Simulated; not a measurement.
## LDA, PBE, PBEsol and r²SCAN on C

```
C
1.0
     0.00000    1.78340    1.78340
     1.78340    0.00000    1.78340
     1.78340    1.78340    0.00000
C
2
Direct
  0.50000 0.50000 0.50000
  0.75000 0.75000 0.75000
```

Atom numbers follow the list: C1, C2.

The cell is COD entry 9008564, as deposited and not checked against the literature; nothing was relaxed.

One fixed cell is solved with several functionals by all-electron LAPW, scalar-relativistically. A positive pressure means that the functional wants a larger cell.

Settings: a Γ-centred 20×20×20 k mesh, Fermi–Dirac smearing of 0.08 eV, basis error target 0.5 meV/atom, no spin polarisation.

| setting | P (GPa) | gap over the k mesh and a high-symmetry path (eV) | lowest level at Γ above −25 eV, from the valence-band top or, without a gap, the Fermi level (eV) |
| --- | --- | --- | --- |
| PBE | ? | 4.14 | -21.47 |
| LDA | -13.00 | 4.11 | -21.32 |
| PBEsol | -4.80 | 4.02 | -21.51 |
| r²SCAN | ? | 4.35 | -22.67 |

**Question.** What belongs in the row "PBE", column "P (GPa)"?

**Answer.** 1.73.

**Question.** Fill in "P (GPa)" for the row "r²SCAN".

**Answer.** -2.64.

Run times: 4 timed runs behind this (inputs of 2 atoms) needed 12 to 17 s of wall time each, on one thread of Arm Neoverse V1 (where recorded). Launch command of the longest: `dft run input.yaml --threads 1 --pin off --max-ram 2048MiB --backend cpu --events-out ev --progress --plain --runs-dir out`. Some hosts were shared, so the times are rough. The program was a development build.
